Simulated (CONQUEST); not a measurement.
Something may be wrong with this CONQUEST 1.3 calculation of Cs.

File Conquest_input:

```
IO.Title Cs
IO.Coordinates coords.dat
IO.FractionalAtomicCoords F
IO.Iprint 2
IO.Iprint_init 1
General.NumberOfSpecies 2
General.PseudopotentialType hamann
General.FunctionalType 2
General.DifferentFunctional T
AtomMove.TypeOfRun static
AtomMove.FullStress T
Grid.GridCutoff 120
DM.SolutionMethod diagon
Diag.MPMesh T
Diag.GammaCentred T
Diag.MPMeshX 2
Diag.MPMeshY 2
Diag.MPMeshZ 2
Diag.kT 0.00099223
minE.SCTolerance 1e-16
SC.MaxIters 100
IO.AtomChargeOutput T
Spin.SpinPolarised T
Spin.FixSpin F
SC.LinearMixingFactor 0.3
SC.MaxPulay 8
%block ChemicalSpeciesLabel
1 132.910 Cs_1
2 132.910 Cs_2
%endblock
%block Cs_1
Atom.SpinNeUp 4.7500
Atom.SpinNeDn 4.2500
%endblock
%block Cs_2
Atom.SpinNeUp 4.2500
Atom.SpinNeDn 4.7500
%endblock
```

The input coords.dat:

```
   11.8238843134     0.0000000000     0.0000000000
    0.0000000000    11.8238843134     0.0000000000
    0.0000000000     0.0000000000    11.8238843134
2
  0.0000000000   0.0000000000   0.0000000000 1 T T T
  5.9119421567   5.9119421567   5.9119421567 2 T T T
```

Potentials or basis: PseudoDojo NC LDA, DZP, grid cutoff 120 Ha.

Command:

```bash
$ Conquest
```

Output:

```text
Simulation cell dimensions:    11.8239 a0 x    11.8239 a0 x    11.8239 a0

      Atomic coordinates (a0)
         Atom         X         Y         Z  Species
            1    0.0000    0.0000    0.0000        1
            2    5.9119    5.9119    5.9119        2

         Monkhorst-Pack mesh:   2 x   2 x   2 gamma-centred
        This calculation includes non-local pseudopotentials,
         with a maximum core radius of     12.36898661

    Job title: Cs
    Job to be run: static calculation

    Ground state search:
      Support functions represented with PAO basis
      1:1 PAO to SF mapping
[... 458 lines left out ...]
          Free Energy (E-TS)               :       -46.858129553324751 Ha
          DFT Total Energy                 :       -46.857458962952663 Ha
          Total number of electrons        :        18.000213136008270
          Number of electrons spin up      :         9.000106568004261
          Number of electrons spin down    :         9.000106568004009
          Spin polarisation (NeUP - NeDN)  :         0.000000000000252
    PulayMixSC: Pulay iteration    47 residual:              0.20594E-15
          Harris-Foulkes Energy            :       -46.857458962952435 Ha
          GroundState Energy (E-(1/2)TS)   :       -46.857794258138590 Ha
          Free Energy (E-TS)               :       -46.858129553324751 Ha
          DFT Total Energy                 :       -46.857458962952649 Ha
          Total number of electrons        :        18.000213136008220
          Number of electrons spin up      :         9.000106568004229
          Number of electrons spin down    :         9.000106568003989
          Spin polarisation (NeUP - NeDN)  :         0.000000000000240
[... 34 lines left out ...]
          Number of electrons spin down    :         9.000106568004046
          Spin polarisation (NeUP - NeDN)  :         0.000000000000227
    PulayMixSC: Pulay iteration    52 residual:              0.23320E-15
          Harris-Foulkes Energy            :       -46.857458962952443 Ha
          GroundState Energy (E-(1/2)TS)   :       -46.857794258138597 Ha
          Free Energy (E-TS)               :       -46.858129553324758 Ha
          DFT Total Energy                 :       -46.857458962952649 Ha
          Total number of electrons        :        18.000213136008306
          Number of electrons spin up      :         9.000106568004233
          Number of electrons spin down    :         9.000106568004075
          Spin polarisation (NeUP - NeDN)  :         0.000000000000158
    PulayMixSC: Pulay iteration    53 residual:              0.21920E-15
          Harris-Foulkes Energy            :       -46.857458962952435 Ha
          GroundState Energy (E-(1/2)TS)   :       -46.857794258138590 Ha
          Free Energy (E-TS)               :       -46.858129553324751 Ha
```

Task: Diagnose the run.

Result: The calculation hadn't finished when its time ran out. The input holds a flaw that was put in on purpose: SCF tolerance out of reach (minE.SCTolerance = 1e-16).

Run time: the LDA-GTH single point behind this was stopped at its time limit after 2.5 min of wall time on one thread of Intel Xeon 6975P-C (Granite Rapids). The host was shared with other jobs, which can slow a run.
